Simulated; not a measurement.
Runs of the program on EuGe3Ir. Symmetry: I4mm, No. 107, tetragonal system. The conventional cell has a = 4.472 Å, b = 4.472 Å, c = 10.135 Å, α = 90.00°, β = 90.00°, γ = 90.00°. Around Ir (site symmetry 4mm) lie 5 Ge at 2.40 to 2.47 Å. Eu (site symmetry 4mm) has 12 Ge at 3.28 to 3.42 Å and 5 Ir at 3.52 Å as nearest neighbours. Around Ge (site symmetry 4mm) lie 1 Ir at 2.40 Å. Ge (site symmetry 2mm) is surrounded by 2 Ir at 2.47 Å and 2 Ge at 2.77 Å. The cell is a database's computed one.

```csv
task,level,spin,cell,k mesh,points for each segment of the path,gap on the mesh (eV),pressure (GPa),moment (μB),relaxed volume (Å³/atom),largest force (eV/Å)
relaxation of cell and atoms,BLYP+D4,"collinear, ferromagnetic start",relaxed,8 × 8 × 8,-,-,0.0,6.75,20.02,0.01
relaxation of cell and atoms,LDA,"collinear, ferromagnetic start",relaxed,8 × 8 × 8,-,-,0.0,6.71,18.77,0.01
band structure,PBEsol,"non-collinear, ferromagnetic start, SOC",as given,6 × 6 × 6,14,none,-4.9,6.69,-,(a)
band structure,LDA,"collinear, ferromagnetic start",as given,8 × 8 × 8,14,none,-7.3,6.75,-,(b)
relaxation of cell and atoms,BLYP+D3(BJ),"collinear, ferromagnetic start",relaxed,8 × 8 × 8,-,-,0.0,6.74,19.68,-
```

Alike in all rows: potentials or basis built-in PAW; cutoff (eV) 420; smearing fermi-dirac 0.05 eV.

Task: Fill in the values left out.

Result: (a) 0.17; (b) 0.16.

Caveats: without U or exact exchange the f levels are misplaced, which can close gaps and shift moments and volumes; the PAW data sets come from PBE, with cores solved anew for the run's functional, which leaves a small shift of forces and pressure; the plane-wave basis is chosen anew once the cell has moved, so the energies of steps on either side of that aren't comparable (some runs); the thresholds are loose for stress (some runs); spin-orbit coupling is left out, which moves the levels of the heavy elements (some runs).

A k mesh can miss the band edges, and rows without SOC leave out spin-orbit coupling on Eu, Ge, Ir.

A gap of «none» marks a metal or a gap under the smearing width.

Runs at the PBE level aren't shown here.

Wall times with 5 atoms in the input: LDA band structure, 1.7 min; BLYP+D4 cell relaxation, 1.7 min; BLYP+D3(BJ) cell relaxation, 2 min; LDA cell relaxation, 3.2 min; PBEsol band structure with spin-orbit coupling, 4.2 min. They ran on 2 threads of Intel Xeon Platinum 8375C (Ice Lake) or Intel Xeon Platinum 8488C (Sapphire Rapids). Launch command: `dft run input.yaml --threads 2 --pin off --max-ram 5632MiB --backend cpu --events-out ev --progress --plain --runs-dir out`. The times give a sense of scale, and aren't a controlled comparison. The hosts were shared, and the program was a development build.
